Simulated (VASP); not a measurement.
# TiSe (P6_3/mmc) in VASP: further runs

The runs below take TiSe through single point, with PBE.

Everything below comes from runs of VASP 6.6.1. Logs are shortened: lines on timing, memory, paths and dates and some standing lists are left out, and cuts for length are marked.

### Step 1. The crystal as given

Symmetry: P6_3/mmc, No. 194, hexagonal system. The conventional cell has a = 3.559 Å, b = 3.559 Å, c = 6.220 Å, α = 90.00°, β = 90.00°, γ = 120.00°. Se (site symmetry -6m2) is surrounded by 6 Ti at 2.58 Å. Ti (site symmetry -3m) is surrounded by 6 Se at 2.58 Å.

### Step 2. Single point, PBE

File INCAR:

```
PREC     = Accurate       # precision mode
ENCUT    = 900            # plane-wave cutoff, eV
EDIFF    = 1E-8           # SCF threshold, eV
ISMEAR   = 0              # smearing method
SIGMA    = 0.02           # smearing width, eV
LREAL    = F              # projectors in reciprocal space
LASPH    = T              # aspherical terms in the spheres
NELM     = 100            # most SCF steps
ALGO     = Normal         # electronic algorithm
ISIF     = 2              # what is computed and relaxed
LWAVE    = F              # write WAVECAR
LCHARG   = F              # write CHGCAR
GGA      = PE             # functional
ADDGRID  = F
```

File KPOINTS:

```
Automatic mesh
0
Gamma
  8 8 4
```

File POSCAR:

```
TiSe
1.0
    3.5590000000      0.0000000000      0.0000000000
   -1.7795000000      3.0821844121      0.0000000000
    0.0000000000      0.0000000000      6.2200000000
Se Ti
2 2
Direct
    0.6666666667      0.3333333333      0.7500000000
    0.3333333333      0.6666666667      0.2500000000
    0.0000000000      0.0000000000      0.5000000000
    0.0000000000      0.0000000000      0.0000000000
```

Potentials or basis: VASP PAW PBE potentials, release 64 (Se, Ti_sv).

Run with:

```bash
$ cat potpaw_PBE.64/Se/POTCAR potpaw_PBE.64/Ti_sv/POTCAR > POTCAR
$ mpirun -np 1 vasp_std > vasp.out
```

OUTCAR:

```text
PREC = Accurate
   ENCUT = 900
   EDIFF = 1E-8
   ISMEAR = 0
   LREAL = F
   LASPH = T
   NELM = 100
   ISIF = 2
   GGA = PE

 ion  position               nearest neighbor table
   1  0.667  0.333  0.750-   3 2.58   4 2.58   3 2.58   4 2.58   3 2.58   4 2.58
   2  0.333  0.667  0.250-   3 2.58   4 2.58   3 2.58   4 2.58   3 2.58   4 2.58
   3  0.000  0.000  0.500-   1 2.58   2 2.58   1 2.58   2 2.58   1 2.58   2 2.58
   4  0.000  0.000  0.000-   1 2.58   2 2.58   1 2.58   2 2.58   1 2.58   2 2.58

  LATTYP: Found a hexagonal cell.
 ALAT       =     3.5590000000
 C/A-ratio  =     1.7476819331

  Lattice vectors:

 A1 = (   3.5590000000,   0.0000000000,   0.0000000000)
 A2 = (  -1.7795000000,   3.0821844121,   0.0000000000)
 A3 = (   0.0000000000,   0.0000000000,   6.2200000000)

Analysis of symmetry for initial positions (statically):
=====================================================================
 Subroutine PRICEL returns:
 Original cell was already a primitive cell.

 Routine SETGRP: Setting up the symmetry group for a
 hexagonal supercell.

 Subroutine GETGRP returns: Found 24 space group operations
 (whereof 12 operations were pure point group operations)
 out of a pool of 24 trial point group operations.

The static configuration has the point symmetry D_3d.
 The point group associated with its full space group is D_6h.

Analysis of symmetry for dynamics (positions and initial velocities):
=====================================================================
 Subroutine PRICEL returns:
 Original cell was already a primitive cell.

 Routine SETGRP: Setting up the symmetry group for a
 hexagonal supercell.

 Subroutine GETGRP returns: Found 24 space group operations
 (whereof 12 operations were pure point group operations)
 out of a pool of 24 trial point group operations.

The dynamic configuration has the point symmetry D_3d.
 The point group associated with its full space group is D_6h.

 Subroutine INISYM returns: Found 24 space group operations
 (whereof 12 operations are pure point group operations),
 and found     1 'primitive' translations

----------------------------------------------------------------------------------------

                                     Primitive cell

  volume of cell :      68.2303

  direct lattice vectors                    reciprocal lattice vectors
     3.559000000  0.000000000  0.000000000     0.280977803  0.162222610  0.000000000
    -1.779500000  3.082184412  0.000000000     0.000000000  0.324445220  0.000000000
     0.000000000  0.000000000  6.220000000     0.000000000  0.000000000  0.160771704

  length of vectors
     3.559000000  3.559000000  6.220000000     0.324445220  0.324445220  0.160771704

  position of ions in fractional coordinates (direct lattice)
     0.666666667  0.333333333  0.750000000
     0.333333333  0.666666667  0.250000000
     0.000000000  0.000000000  0.500000000
     0.000000000  0.000000000  0.000000000

  ion indices of the primitive-cell ions
   primitive index   ion index
                 1           1
                 2           2
                 3           3
                 4           4

----------------------------------------------------------------------------------------

 KPOINTS: Automatic mesh

Automatic generation of k-mesh.
 Grid dimensions read from file:
 generate k-points for:    8    8    4

 Generating k-lattice:

  Cartesian coordinates                     Fractional coordinates (reciprocal lattice)
     0.035122225  0.020277826  0.000000000     0.125000000  0.000000000  0.000000000
     0.000000000  0.040555653  0.000000000     0.000000000  0.125000000  0.000000000
     0.000000000  0.000000000  0.040192926     0.000000000  0.000000000  0.250000000

  Length of vectors
     0.040555653  0.040555653  0.040192926

  Shift w.r.t. Gamma in fractional coordinates (k-lattice)
     0.000000000  0.000000000  0.000000000

 Subroutine IBZKPT returns following result:
 ===========================================

 Found     30 irreducible k-points:

 Following reciprocal coordinates:
            Coordinates               Weight
  0.000000  0.000000  0.000000      1.000000
  0.125000 -0.000000  0.000000      6.000000
  0.250000 -0.000000  0.000000      6.000000
  0.375000 -0.000000  0.000000      6.000000
  0.500000 -0.000000  0.000000      3.000000
  0.125000  0.125000  0.000000      6.000000
[... 16 lines left out ...]
  0.250000 -0.000000  0.500000      6.000000
  0.375000 -0.000000  0.500000      6.000000
 [... further k-points ...]
   k-points           NKPTS =     30   k-points in BZ     NKDIM =     30   number of bands    NBANDS=     22
   number of dos      NEDOS =    301   number of ions     NIONS =      4
   total plane-waves  NPLWV =  82944
   dimension x,y,z NGX =    36 NGY =   36 NGZ =   64
   dimension x,y,z NGXF=    72 NGYF=   72 NGZF=  128
   ions per type =               2   2
   NGX,Y,Z   is equivalent  to a cutoff of  16.82, 16.82, 17.11 a.u.
   NGXF,Y,Z  is equivalent  to a cutoff of  33.63, 33.63, 34.21 a.u.
 SYSTEM =  unknown system
   PREC   = accura    normal or accurate (medium, high low for compatibility)
   ISTART =      0    job   : 0-new  1-cont  2-samecut
   ICHARG =      2    charge: 1-file 2-atom 10-const
   ISPIN  =      1    spin polarized calculation?
   LNONCOLLINEAR =      F non collinear calculations
   LSORBIT =      F    spin-orbit coupling
   LASPH  =      T    aspherical Exc in radial PAW
   ENCUT  =  900.0 eV  66.15 Ry    8.13 a.u.   8.71  8.71 15.21*2*pi/ulx,y,z
   NELM   =    100;   NELMIN=  2; NELMDL= -5     # of ELM steps
   EDIFF  = 0.1E-07   stopping-criterion for ELM
   LREAL  =      F    real-space projection
   EDIFFG = 0.1E-06   stopping-criterion for IOM
   NSW    =      0    number of steps for IOM
   IBRION =     -1    ionic relax: 0-MD 1-quasi-New 2-CG
[... 8 lines left out ...]
   EMIN   =  10.00;   EMAX   =-10.00  energy-range for DOS
   EFERMI =   0.00;   METHOD = LEGACY
   ISMEAR =     0;   SIGMA  =   0.02  broadening in eV -4-tet -1-fermi 0-gaus
   EFERMI_NEDOS =   21; number of points for ismear=-14 and -15
   IALGO  =     38    algorithm
   IMIX   =      4    mixing-type and parameters
     AMIX     =   0.40;   BMIX     =  1.00
     AMIX_MAG =   1.60;   BMIX_MAG =  1.00
  volume/ion in A,a.u.               =      17.06       115.11
  Fermi-wavevector in a.u.,A,eV,Ry     =   1.322868  2.499859 23.809937  1.749981
  Thomas-Fermi vector in A             =   2.452518
   LORBIT       =      0    0 simple, 1 ext, 2 COOP (PROOUT), +10 PAW based schemes
   GGA     = PE    functional components
   LHFCALC =     F    Hartree Fock is set to
   AEXX    =    0.0000 exact exchange contribution
   IVDW    =     0    specifies the selected vdW correction
   LEPSILON=     F    determine dielectric tensor
   LRPA    =     F    only Hartree local field effects (RPA)
 non-spin polarized calculation
 Gauss-broadening in eV      SIGMA  =   0.02
  energy-cutoff  :      900.00
  volume of cell :       68.23
 maximum number of plane-waves:      4205
 NGX is ok and might be reduce to    36
   NGX = 17   NGY = 17   NGZ = 31

 number of electron      36.0000004 magnetization

 Free energy of the ion-electron system (eV)
  ---------------------------------------------------
  ext. energy  EPLUGINS =         0.00000000
  ---------------------------------------------------
  free energy    TOTEN  =       -26.80767464 eV

  energy without entropy =      -26.80711506  energy(sigma->0) =      -26.80739485

 E-fermi :   8.8302     XC(G=0): -11.3259

 val. band max:        8.8049251055   @ k =   0.1250   0.1250   0.5000
 cond. band min:       8.8381556637   @ k =   0.1250   0.1250   0.2500
 fundamental gap:      0.0332305582
 Fermi energy:         8.8302087825

 k-point     1 :       0.0000    0.0000    0.0000
  band No.  band energies     occupation
      1     -48.5575      2.00000
      2     -48.5370      2.00000
      3     -24.9379      2.00000
      4     -24.8662      2.00000
      5     -24.8662      2.00000
      6     -24.8422      2.00000
[... 14 lines left out ...]
     21       8.4137      2.00000
     22      10.0093      0.00000

 k-point     2 :       0.1250   -0.0000    0.0000
  band No.  band energies     occupation
      1     -48.5563      2.00000
      2     -48.5360      2.00000
      3     -24.9336      2.00000
      4     -24.8808      2.00000
      5     -24.8695      2.00000
      6     -24.8543      2.00000
[... 14 lines left out ...]
     21       9.0571      0.00000
     22       9.9808      0.00000

 k-point     3 :       0.2500   -0.0000    0.0000
  band No.  band energies     occupation
      1     -48.5536      2.00000
      2     -48.5335      2.00000
      3     -24.9238      2.00000
      4     -24.9152      2.00000
      5     -24.8835      2.00000
      6     -24.8774      2.00000
[... 14 lines left out ...]
     21       9.7452      0.00000
     22       9.9373      0.00000

 k-point     4 :       0.3750   -0.0000    0.0000
  band No.  band energies     occupation
      1     -48.5509      2.00000
      2     -48.5310      2.00000
      3     -24.9510      2.00000
      4     -24.9126      2.00000
      5     -24.9123      2.00000
      6     -24.8853      2.00000
[... 14 lines left out ...]
     21       9.9193      0.00000
     22      10.0472      0.00000

 k-point     5 :       0.5000   -0.0000    0.0000
  band No.  band energies     occupation
      1     -48.5498      2.00000
      2     -48.5299      2.00000
      3     -24.9653      2.00000
      4     -24.9246      2.00000
      5     -24.9081      2.00000
      6     -24.8885      2.00000
[... 417 lines left out ...]
 k-point    22 :       0.1250   -0.0000    0.5000
  band No.  band energies     occupation
      1     -48.5462      2.00000
      2     -48.5462      2.00000
      3     -24.8678      2.00000
      4     -24.8678      2.00000
      5     -24.8572      2.00000
      6     -24.8572      2.00000
[... 14 lines left out ...]
     21       9.3595      0.00000
     22       9.3595      0.00000

 k-point    23 :       0.2500   -0.0000    0.5000
  band No.  band energies     occupation
      1     -48.5436      2.00000
      2     -48.5436      2.00000
      3     -24.9000      2.00000
      4     -24.9000      2.00000
      5     -24.8644      2.00000
      6     -24.8644      2.00000
[... 14 lines left out ...]
     21       9.8487      0.00000
     22       9.8487      0.00000

 k-point    24 :       0.3750   -0.0000    0.5000
  band No.  band energies     occupation
      1     -48.5410      2.00000
      2     -48.5410      2.00000
      3     -24.9318      2.00000
      4     -24.9318      2.00000
      5     -24.8717      2.00000
      6     -24.8717      2.00000
[... 14 lines left out ...]
     21      10.0749      0.00000
     22      10.0749      0.00000

 [... further k-points ...]

------------------------ aborting loop because EDIFF is reached ----------------------------------------

  FORCE on cell =-STRESS in cart. coord.  units (eV):
  Direction    XX          YY          ZZ          XY          YZ          ZX
  --------------------------------------------------------------------------------------
  -------------------------------------------------------------------------------------
  Total        0.6126954      0.6126954      4.7888271     -0.0000000     -0.0000000      0.0000000
  in kB       14.3872629     14.3872629    112.4508515     -0.0000000     -0.0000000      0.0000000
  external PRESSURE =      47.0751258 kB  Pullay stress =       0.0000000 kB

 VOLUME and BASIS-vectors are now :
 -----------------------------------------------------------------------------
  energy-cutoff  :      900.00
  volume of cell :       68.23
      direct lattice vectors                 reciprocal lattice vectors
     3.559000000  0.000000000  0.000000000     0.280977803  0.162222610  0.000000000
    -1.779500000  3.082184412  0.000000000     0.000000000  0.324445220  0.000000000
     0.000000000  0.000000000  6.220000000     0.000000000  0.000000000  0.160771704

 POSITION                                       TOTAL-FORCE (eV/Angst)
 -----------------------------------------------------------------------------------
      1.77950      1.02739      4.66500        -0.000000      0.000000      0.000000
     -0.00000      2.05479      1.55500         0.000000     -0.000000      0.000000
      0.00000      0.00000      3.11000         0.000000      0.000000      0.000000
      0.00000      0.00000      0.00000         0.000000      0.000000      0.000000
 -----------------------------------------------------------------------------------
    total drift:                               -0.000000      0.000000     -0.000000

  FREE ENERGIE OF THE ION-ELECTRON SYSTEM (eV)
  ---------------------------------------------------
  free  energy   TOTEN  =       -26.8076746360 eV

  energy  without entropy=      -26.8071150604  energy(sigma->0) =      -26.80739485
```

Wall time 3.7 min (1 thread of AMD EPYC 7R43 (Zen 3), shared host); peak memory 0.27 GiB.

What came out:

| Property | Result |
| --- | --- |
| Free energy | -26.8077 eV |
| Pressure | 4.7 GPa |
| Band gap on the k mesh | none (metal or under the smearing width) |

Levels at points of the mesh, in eV from the Fermi level:
```csv
k point,band 14,band 15,band 16,band 17,band 18,band 19,band 20,band 21,band 22
"(0.00, 0.00, 0.00)",-2.32,-1.87,-1.67,-1.67,-0.44,-0.44,-0.42,-0.42,1.18
"(0.50, 0.00, 0.00)",-4.91,-4.46,-3.38,-2.02,-0.28,0.70,1.09,1.29,1.41
"(0.00, 0.00, 0.50)",-3.39,-3.39,-3.39,0.10,0.10,0.10,0.10,0.14,0.14
"(0.50, 0.00, 0.50)",-4.58,-3.99,-3.99,-1.03,-1.03,1.22,1.22,1.44,1.44
```

### Step 3. Single point, PBE

INCAR, as its differences from that of step 2:

```diff
@@ -1,6 +1,6 @@
 PREC     = Accurate       # precision mode
-ENCUT    = 900            # plane-wave cutoff, eV
-EDIFF    = 1E-8           # SCF threshold, eV
+ENCUT    = 200            # plane-wave cutoff, eV
+EDIFF    = 1E-6           # SCF threshold, eV
 ISMEAR   = 0              # smearing method
-SIGMA    = 0.02           # smearing width, eV
+SIGMA    = 0.05           # smearing width, eV
 LREAL    = F              # projectors in reciprocal space
```

File KPOINTS:

```
Automatic mesh
0
Gamma
  2 2 1
```

POSCAR is that of step 2.

Potentials or basis: VASP PAW PBE potentials, release 64 (Se, Ti_sv).

Run with:

```bash
$ cat potpaw_PBE.64/Se/POTCAR potpaw_PBE.64/Ti_sv/POTCAR > POTCAR
$ mpirun -np 1 vasp_std > vasp.out
```

Run time: 10 s. Hardware: 1 thread of AMD EPYC 7R43 (Zen 3), shared host; peak memory 0.08 GiB.

The run converged, but a check on its numbers failed (symmetry, net force, bounds or a known fault of this set-up), so they aren't taken as properties of the crystal.

Caveat: the k mesh is coarse (spacing up to 1.02 Å⁻¹), so the values aren't converged; the cutoff lies under the usual one of these potentials, so the numbers hold a large basis-set error.

### Step 4. Single point, PBE

INCAR, as its differences from that of step 3:

```diff
@@ -1,3 +1,3 @@
 PREC     = Accurate       # precision mode
-ENCUT    = 200            # plane-wave cutoff, eV
+ENCUT    = 300            # plane-wave cutoff, eV
 EDIFF    = 1E-6           # SCF threshold, eV
```

KPOINTS is that of step 3.

POSCAR is that of step 3.

Run with:

```bash
$ cat potpaw_PBE.64/Se/POTCAR potpaw_PBE.64/Ti_sv/POTCAR > POTCAR
$ mpirun -np 1 vasp_std > vasp.out
```

Wall time 10 s (1 thread of AMD EPYC 7R43 (Zen 3), shared host); peak memory 0.09 GiB.

The run converged, but some of its settings lie outside the range that counts as converged, so its numbers aren't taken as properties of the crystal.

What came out:

```yaml
Free_energy: -26.5573 eV
Band_gap_on_the_k_mesh: none (metal or under the smearing width)
```

Caveat: the k mesh is coarse (spacing up to 1.02 Å⁻¹), so the values aren't converged; the cutoff is under 1.25 times the usual one of these potentials, so pressure, stress and relaxed cells hold a basis-set (Pulay) error.

(Continued in part 2 of 2.)
